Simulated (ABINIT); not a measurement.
The system is TiS3.

```xyz
8
Lattice="4.9476 0.0000 0.0000 0.0000 3.3787 0.0000 -1.1595 0.0000 8.6707" Properties=species:S:1:pos:R:3 pbc="T T T"
Ti    2.5422    2.5340    7.3614
Ti    1.2459    0.8447    1.3093
S     0.1735    2.5340    2.8353
S     3.6146    0.8447    5.8354
S     0.0870    2.5340    8.2250
S     3.7011    0.8447    0.4457
S     2.2896    2.5340    2.8058
S     1.4985    0.8447    5.8649
```

Base run:

| Property | Result |
| --- | --- |
| Program | ABINIT 10.8.3 (patched build) |
| Functional | PBE |
| Potentials or basis | JTH PAW PBE v2.0 |
| Cutoff | 544 eV |
| k mesh | 4 × 5 × 2 |
| Occupations | fermi-dirac, width 0.05 eV |
| Spin | no spin polarisation |

Its results: band gap on the k mesh 0.29 eV, indirect (least direct gap 0.31 eV); pressure 1.5 GPa; largest force 1.132 eV/Å.

Question: The run is repeated on the same cell with these changes: functional from PBE to PBEsol. What comes out?

Answer: Band gap on the k mesh 0.22 eV, indirect (least direct gap 0.25 eV); pressure -2.6 GPa; largest force 1.195 eV/Å.

PBEsol binds more tightly than PBE, so the same cell stands under less pressure.

Caveats: an odd mesh through Γ misses points on the zone boundary, where band edges often lie; this functional lacks dispersion, which binds the layers, so the pressure and a relaxed spacing across them are unreliable; forces of over 1 eV/Å show positions far from the minimum, so gaps and moduli don't describe the material at rest (some runs); the PAW data sets were made with another functional, which shifts forces and pressure a little (some runs).

Wall-clock times with 8 atoms in the input: PBE single point, 1.9 min; PBEsol single point, 2 min. They ran on one thread of Intel Xeon 6975P-C (Granite Rapids). Launch command: `abinit run.abi > log 2>&1`. The times give a sense of scale, and aren't a controlled comparison. The hosts were shared, so the times are rough.
